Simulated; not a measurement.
BaTiO3:

```
Ba Ti O
1.0
     2.82737    1.63238    2.31839
    -2.82737    1.63238    2.31839
     0.00000   -3.26476    2.31839
Ba Ti O
1 1 3
Cartesian
  0.0000 0.0000 0.0000
  0.0000 0.0000 3.3698
  1.3885 -0.8017 2.3988
  -1.3885 -0.8017 2.3988
  0.0000 1.6033 2.3988
```

Base run:

| Quantity | Value |
| --- | --- |
| Program | unnamed code |
| Functional | r2SCAN |
| Potentials or basis | all-electron LAPW, scalar-relativistic |
| Cutoff | 408 eV |
| Density cutoff | 1630 eV |
| Basis error allowed | 0.002 eV/atom |
| k mesh | 7 × 7 × 7 |
| Occupations | fermi-dirac, width 0.05 eV |
| Spin | no spin polarisation |

Its results: band gap on the k mesh 2.85 eV, indirect (least direct gap 3.16 eV); pressure 1.8 GPa; largest force 0.133 eV/Å.

Q: The run is repeated on the same cell with these changes: functional from r2SCAN to PBEsol. What comes out?

A: Band gap on the k mesh 2.45 eV, indirect (least direct gap 2.75 eV); pressure -1.2 GPa; largest force 0.144 eV/Å.

r2SCAN gives the wider gap, since meta-GGAs in the generalised Kohn-Sham scheme recover part of the derivative discontinuity.

Caveats: spin-orbit coupling is left out, which moves the levels of the heavy elements.

A k mesh can miss the band edges.

Not every run made on this cell is shown here.

Wall-clock times with 5 atoms in the input: PBEsol band structure, 40 s; r2SCAN band structure, 41 s. They ran on 4 threads of Arm Neoverse V1. Launch command: `dft run input.yaml --threads 4 --pin off --max-ram 12288MiB --backend cpu --events-out ev --progress --plain --runs-dir out`. This isn't a like-for-like benchmark. The hosts were shared, and the program was a development build.
